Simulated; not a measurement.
TiPd: a vibration from a frozen displacement

Method: DFT PBEsol, scalar-relativistic, plane waves, PAW. The runs took a 420 eV cutoff, a Γ-centred 16×16×12 mesh and Gaussian smearing (0.15 eV). No spin polarisation. Energies are free energies at this smearing, counted from the undisturbed cell; pressure is positive in compression.

The starting cell (as given, not relaxed at this level; it stands at -4.0 GPa, and it needn't be the usual structure):

```xyz
2
Lattice="2.8147 0.0000 0.0000 0.0000 2.8147 0.0000 0.0000 0.0000 3.8658" Properties=species:S:1:pos:R:3 pbc="T T T"
Ti    0.0000    0.0000    0.0000
Pd    1.4074    1.4074    1.9329
```

Every Pd atom is moved by x along the Cartesian unit vector (-0.507, -0.507, -0.697); the cell and all other atoms stay fixed. The cell's volume is 30.63 Å³; the moved atoms weigh 106.420 u together and the others 47.867 u.

| x (Å) | ΔE (meV/cell) | total force on the moved atoms along the move (eV/Å) | pressure (GPa) |
| --- | --- | --- | --- |
| -0.1000 | 21.88 | 0.4409 | -3.4331 |
| -0.0500 | 5.44 | 0.2178 | -3.8330 |
| 0.0000 | 0.00 | 0.0000 | -3.9656 |
| 0.0750 | 12.27 | -0.3285 | -3.6666 |

Problem. What frequency belongs to this motion?

Solution. The force constant is k = −dF/dx = 4.366 eV/Å², from the parabola through x = -0.0500, 0 and 0.0750. In every cell the moved atoms swing against the rest, so the mass is μ = m₁m₂/(m₁ + m₂) = 33.016 u, and ν̃ = 521.5 cm⁻¹ × √(|k|/μ) = 190 cm⁻¹, at this cell's pressure of -4.0 GPa. The pattern needn't be a normal mode: ν̃² is then a weighted mean of the squared nonzero frequencies at the zone centre of this cell, so it lies between the lowest and the highest of them.

Problem. How far does the harmonic law reach?

Solution. At x = -0.100 Å, kx²/2 = 21.83 meV against the computed 21.88 meV (+0.2 %): the well is still close to harmonic there.

In a metal these slopes depend on the k mesh and the smearing.

Cost: 4 of the runs behind this (PBEsol single point; inputs of 2 atoms) took 9.3 to 43 s of wall time each, on one thread (processor not recorded). Launch command: `dft run input.yaml --threads 1 --pin off --max-ram 1228MiB --backend cpu --events-out ev --progress --plain --runs-dir out`. The program was a development build.
